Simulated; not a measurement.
**ScPd3: levels along high-symmetry lines**

```xyz
4
Lattice="3.9690 0.0000 0.0000 0.0000 3.9690 0.0000 0.0000 0.0000 3.9690" Properties=species:S:1:pos:R:3 pbc="T T T"
Sc    0.0000    0.0000    0.0000
Pd    0.0000    1.9845    1.9845
Pd    1.9845    0.0000    1.9845
Pd    1.9845    1.9845    0.0000
```

Atom numbers follow the list: Sc1, Pd2, Pd3, Pd4.

The geometry is COD entry 1523568, unchecked; take it as a test cell.

Spin polarisation is left out, and whether a magnetic state lies lower isn't shown here.

All numbers below come from DFT, PBEsol, all-electron LAPW, scalar-relativistic.

Sampling and basis: a Γ-centred 8×8×8 k mesh, Fermi–Dirac smearing of 0.05 eV, basis error target 1 meV/atom, no spin polarisation.

Points in fractions of the reciprocal vectors of this cell: Γ (0, 0, 0), X (0, 0.5, 0), M (0.5, 0.5, 0), R (0.5, 0.5, 0.5). The path joins them by straight lines in the order Γ–X–M–Γ–R–X–R–M; legs that retrace an earlier one aren't tabulated. Energies are in eV from the Fermi level.

(1) Is there a gap?

(2) List the levels between -14 and 7.5 eV at the symmetry points.

Results:

(1) none: with an odd electron count and no spin polarisation the bands can't all be full, a metal in this set-up (spin order or a larger cell could open a gap).

(2) 
Γ: -6.74, -4.96, -4.81 (×2), -4.54 (×3), -2.25 (×3), -0.91 (×2), -0.28, 0.15 (×3), 3.05 (×2), 3.32 (×3), 4.05 (×3)
X: -4.81, -4.28, -4.10, -3.94, -3.56, -3.25 (×2), -3.01, -2.72 (×2), -1.91, -1.62 (×2), -1.53, -1.49, -0.75, 0.15, 1.82 (×2), 2.43, 2.92, 3.94
M: -3.76 (×2), -3.40, -3.37, -3.28, -3.04 (×2), -2.95, -2.72 (×2), -2.20, -2.01, -1.87 (×2), -1.46, -1.31, -0.70, 2.12 (×2), 2.30 (×2), 2.90, 4.85, 5.16
R: -4.77, -4.76 (×3), -2.91 (×3), -2.16 (×3), -1.85 (×2), -0.19 (×3), 0.86, 1.10 (×3), 2.56 (×3), 3.69 (×2)

The run behind this (4 atoms in its input) needed 44 s of wall time on one thread of Intel Xeon 6975P-C (Granite Rapids), with a peak memory of 0.59 GiB. Command: `dft run input.yaml --threads 1 --pin off --max-ram 4096MiB --backend cpu --events-out ev --progress --plain --runs-dir out`. The host was shared with other jobs. The program was a development build.
